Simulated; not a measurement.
**Energy ranking of Mn₃AlN structures**

Method: DFT PBE, scalar-relativistic, plane waves, PAW. All cells share a 420 eV cutoff and Γ-centred k meshes spaced at most about 0.3 Å⁻¹ (about 0.25 or finer for metals, 2π included). Spin is collinear in cells that carry moments; the others ran without spin or lost their moments.

Energies over the elements count from the elements' standard structures at the same level (N₂ as a molecule), with no fitted energy shifts.

These are static total energies at zero pressure. Larger cells and other orderings weren't all tried, so the list isn't exhaustive. The magnetic state reached may not be the lowest.

Invented guesses and database cells were relaxed alike, and ends that match in structure, energy and magnetic state were merged. ΔE counts from the first row. Coordination counts Al or Mn atoms around N (for each partner element, those within 1.25 times its shortest distance or 1.15 times the sum of covalent radii, where it is the nearest in units of that sum or under 1.3). The ends were matched against large subsets of the Crystallography Open Database and the Materials Project, so a missing match doesn't prove that a structure is unreported.

| # | reached from | type and space group | atoms | Å³/atom | coordination | ΔE (meV/atom) | gap on mesh (eV) | moments | in databases |
| --- | --- | --- | --- | --- | --- | --- | --- | --- | --- |
| 1 | a Materials Project cell | antiperovskite, Pm-3m (No. 221) | 5 | 10.6 | N 6 | 0 | 0.00 | parallel, 0.9 μB | Materials Project |
| 2 | random cell | R-3m (No. 166) | 5 | 14.4 | N 6 | 1207 | 0.00 | none | no match |
| 3 | random cell | P6/mmm (No. 191) | 5 | 18.4 | N 2 | 1434 | 0.00 | parallel, 3.9 μB | no match |

The lowest: Space group Pm-3m (No. 221), cubic, a = 3.762 Å. Around Al lie 12 Mn at 2.66 Å; Mn has 2 N at 1.88 Å, 4 Al at 2.66 Å and 8 Mn at 2.66 Å; N has 6 Mn at 1.88 Å. Its energy over the elements is −0.36 eV/atom. Whether it is stable depends on the other phases of the system, which aren't compared here. Materials Project cells can be hypothetical, and an observed structure of this formula, if there is one, may be missing.

```cif
data_structure
_symmetry_space_group_name_H-M 'Pm-3m'
_symmetry_Int_Tables_number 221
_cell_length_a 3.7619
_cell_length_b 3.7619
_cell_length_c 3.7619
_cell_angle_alpha 90.000
_cell_angle_beta 90.000
_cell_angle_gamma 90.000
_cell_volume 53.24
loop_
_atom_site_label
_atom_site_type_symbol
_atom_site_symmetry_multiplicity
_atom_site_Wyckoff_symbol
_atom_site_fract_x
_atom_site_fract_y
_atom_site_fract_z
_atom_site_occupancy
Al1 Al 1 b 0.50000 0.50000 0.50000 1
Mn1 Mn 3 d 0.50000 0.00000 0.00000 1
N1 N 1 a 0.00000 0.00000 0.00000 1
```

The second: Space group R-3m (No. 166), trigonal, a = 4.317 Å, c = 13.348 Å. Around Mn lie 2 N at 2.16 Å, 4 Mn at 2.16 Å and 2 Al at 2.55 Å; Al is surrounded by 6 Mn at 2.55 Å; N is surrounded by 6 Mn at 2.16 Å. Counting Al or Mn atoms around N, the first and the second both have N 6. Cells relaxed within their symmetry can be saddle points. Some candidate types were left out of the draw beforehand, so a known form may be missing.
